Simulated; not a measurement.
SiRu:

```
Ru Si
1.0
     2.91612    0.00000    0.00000
     0.00000    2.91612    0.00000
     0.00000    0.00000    2.91612
Ru Si
1 1
Direct
  0.00000 0.00000 0.00000
  0.50000 0.50000 0.50000
```

The cell comes from a database or a generator and needn't be the stable form of this composition.

* Program: an electronic-structure code
* Task: single point
* Functional: PBE
* Potentials or basis: all-electron LAPW, scalar-relativistic
* Cutoff: 250 eV (chosen from the basis error)
* Basis error allowed: 0.001 eV/atom
* k mesh: 9 × 9 × 9
* Occupations: fermi-dirac, width 0.05 eV
* Spin: no spin polarisation

On this cell: pressure 5.7 GPa; largest force zero by symmetry; band gap on the k mesh none (metal or under the smearing width).

The same run follows on a disturbed copy (atoms moved at random, drawn with an rms of 0.05 Å):

```
Ru Si
1.0
     2.91612    0.00000    0.00000
     0.00000    2.91612    0.00000
     0.00000    0.00000    2.91612
Ru Si
1 1
Direct
  0.99324 0.98727 0.99249
  0.49619 0.51272 0.50974
```

Problem. What changes?

Solution. The energy (extrapolated to zero smearing) moves by +10.3 meV/atom; pressure 6.5 GPa; largest force 0.459 eV/Å; band gap on the k mesh none (metal or under the smearing width).

Forces on the atoms (eV/Å):
```
Ru   0.044  0.377  0.258
Si  -0.044 -0.377 -0.258
```

Stress tensor (GPa, compression positive):
```
6.57 0.17 0.12
0.17 6.39 0.99
0.12 0.99 6.49
```

Timing: of two timed runs behind this (PBE single point; inputs of 2 atoms), the shorter needed 6.7 s of wall time and the longer 84 s, on one thread of Arm Neoverse V1. Launch command: `dft run input.yaml --threads 1 --pin off --max-ram 3072MiB --backend cpu --events-out ev --progress --plain --runs-dir out`. The hosts were shared with other jobs. The program was a development build.
